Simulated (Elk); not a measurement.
**SmCd: Fourier components of the all-electron density**

```
Sm Cd
1.0
     3.77100    0.00000    0.00000
     0.00000    3.77100    0.00000
     0.00000    0.00000    3.77100
Sm Cd
1 1
Cartesian
  1.8855 1.8855 1.8855
  0.0000 0.0000 0.0000
```

Atom numbers follow the list: Sm1, Cd2.

The cell comes from COD entry 1524567, which wasn't checked; take it as a given geometry.

Where the f shell is localised, expect the real compound to differ from this run without U.

Runs of this kind can end on a higher state of the open shell or of the magnetic order, so this needn't be the ground state of the method.

Spin–orbit coupling is left out, though it moves levels of the heavy atoms by tenths of an eV or more.

Method: Elk 11.2.3 with local patches, DFT, PBE, all-electron APW+lo, Dirac cores, scalar-relativistic bands.

Settings: a Γ-centred 9×9×9 k mesh, Fermi–Dirac smearing of 0.0272 eV, R·Kmax = 8 on the mean sphere radius, lmax = 10, spin-polarised from start moments Sm1 up, ending with a cell moment of 6.02 μB; no run of a second program bears this one out, and levels, gaps and moments can depend on Elk's basis and start.

|F| is in electrons for the cell listed above (2 atoms), for atoms at rest (no thermal factor, no anomalous dispersion); h k l refer to that cell's reciprocal vectors, one member of each set of equal d and |F|.

**Question.** List the first reflections with d and |F|.

**Answer.** 
```tsv
h k l	count	d (Å)	sin θ/λ (1/Å)	F modulus (e)
1 0 0	6	3.7710	0.133	12.33
1 -1 0	12	2.6665	0.188	90.95
1 1 1	8	2.1772	0.230	11.63
0 0 2	6	1.8855	0.265	81.23
1 2 0	24	1.6864	0.296	10.86
1 -2 1	24	1.5395	0.325	74.47
0 2 -2	12	1.3332	0.375	69.31
0 3 0	6	1.2570	0.398	9.95
1 -2 2	24	1.2570	0.398	9.95
3 1 0	24	1.1925	0.419	65.21
1 -3 1	24	1.1370	0.440	9.62
2 -2 -2	8	1.0886	0.459	61.84
3 -2 0	24	1.0459	0.478	9.32
3 -1 -2	48	1.0078	0.496	59.06
0 4 0	6	0.9427	0.530	56.66
2 -2 -3	24	0.9146	0.547	8.65
4 -1 0	24	0.9146	0.547	8.67
1 1 4	24	0.8888	0.563	54.57
3 0 3	12	0.8888	0.563	54.59
1 3 -3	24	0.8651	0.578	8.36
```

**Question.** What is F(000)?

**Answer.** The number of electrons in the cell, 110.

The Elk run behind this (2 atoms in its input) needed 2.3 min of wall time on one thread (processor not recorded).
